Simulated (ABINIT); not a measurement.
The system is AlAs.

```xyz
2
Lattice="0.0000 2.8304 2.8304 2.8304 0.0000 2.8304 2.8304 2.8304 0.0000" Properties=species:S:1:pos:R:3 pbc="T T T"
As    4.2456    4.2456    4.2456
Al    0.0000    0.0000    0.0000
```

Base run:

| Quantity | Value |
| --- | --- |
| Program | ABINIT 10.8.3 (patched build) |
| Functional | RPBE |
| Potentials or basis | JTH PAW PBE v2.0 |
| Cutoff | 490 eV |
| k mesh | 8 × 8 × 8 |
| Occupations | fermi-dirac, width 0.05 eV |
| Spin | no spin polarisation |

Its results: band gap on the k mesh 1.51 eV, indirect (least direct gap 2.18 eV); pressure 4.1 GPa.

Task: The run is repeated on the same cell with these changes: functional from RPBE to PW91. What comes out?

Result: Band gap on the k mesh 1.46 eV, indirect (least direct gap 2.02 eV); pressure 2.3 GPa.

PW91 binds more tightly than RPBE, so the same cell stands under less pressure.

Caveats: the PAW data sets were made with another functional, which shifts forces and pressure a little.

Wall times with 2 atoms in the input: RPBE band structure, 48 s; PW91 band structure, 52 s. They ran on one thread of Arm Neoverse V1. Launch command: `abinit run.abi > log 2>&1`. This isn't a like-for-like benchmark. The hosts were shared with other jobs, which can slow a run.
